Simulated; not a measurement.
Runs of the program on CsH. It takes space group Pm-3m (No. 221, cubic). Conventional cell: a = 3.818 Å, b = 3.818 Å, c = 3.818 Å, α = 90.00°, β = 90.00°, γ = 90.00°. Cs (site symmetry m-3m) has 8 H at 3.31 Å as nearest neighbours. H (site symmetry m-3m) is surrounded by 8 Cs at 3.31 Å. The cell comes from a database or a generator and needn't be the stable form of this composition.

```csv
task,level,potentials or basis,spin,k mesh,cutoff (eV),smearing,basis error allowed,gap on the mesh (eV),pressure (GPa)
single point,RPBE,"all-electron LAPW, scalar-relativistic",off,7 × 7 × 7,99,gaussian 0.05 eV,0.001 eV/atom,3.27,1.7
atomic charges,RPBE+D3(BJ),"all-electron LAPW, scalar-relativistic",off,7 × 7 × 7,99,gaussian 0.01 eV,0.001 eV/atom,3.27,(a)
elastic constants,LDA,"all-electron LAPW, scalar-relativistic",off,5 × 5 × 5,107,gaussian 0.01 eV,0.001 eV/atom,3.05,-1.9
Born charges and dielectric tensor,BLYP+D4,all-electron PAW datasets made for the crystal,off,7 × 7 × 7,220,fixed,-,3.24,-
band structure,LDA,"all-electron LAPW, relativistic spinors","SOC, no magnetisation",5 × 5 × 5,99,gaussian 0.05 eV,0.001 eV/atom,-,-1.9
```

Alike in all rows: cell as given.

**Question.** Fill in the values left out.

**Answer.** (a) -6.3.

Caveats: spin-orbit coupling is left out, which moves the levels of the heavy elements (some runs); an odd mesh through Γ misses points on the zone boundary, where band edges often lie (some runs); the program warned that the printed levels may be off, so bands, gaps and densities of states are rough (some runs).

A k mesh can miss the band edges, and rows without SOC leave out spin-orbit coupling on Cs.

The runs don't all hold the same shells in valence.

Runs at the PBE level aren't shown here.

Timing: 5 timed runs behind this (inputs of 2 atoms) took 2.5 to 24 s of wall time each (median 11 s), on one thread of Arm Neoverse V2. Among them: RPBE single point, 2.5 s; LDA elastic-constant run, 11 s; LDA band structure with spin-orbit coupling, 24 s. Launch command: `dft run input.yaml --threads 1 --pin off --max-ram 3072MiB --backend cpu --events-out ev --progress --plain --runs-dir out`. Each time covers all that its run computed. The hosts were shared, so the times are rough. The program was a development build.
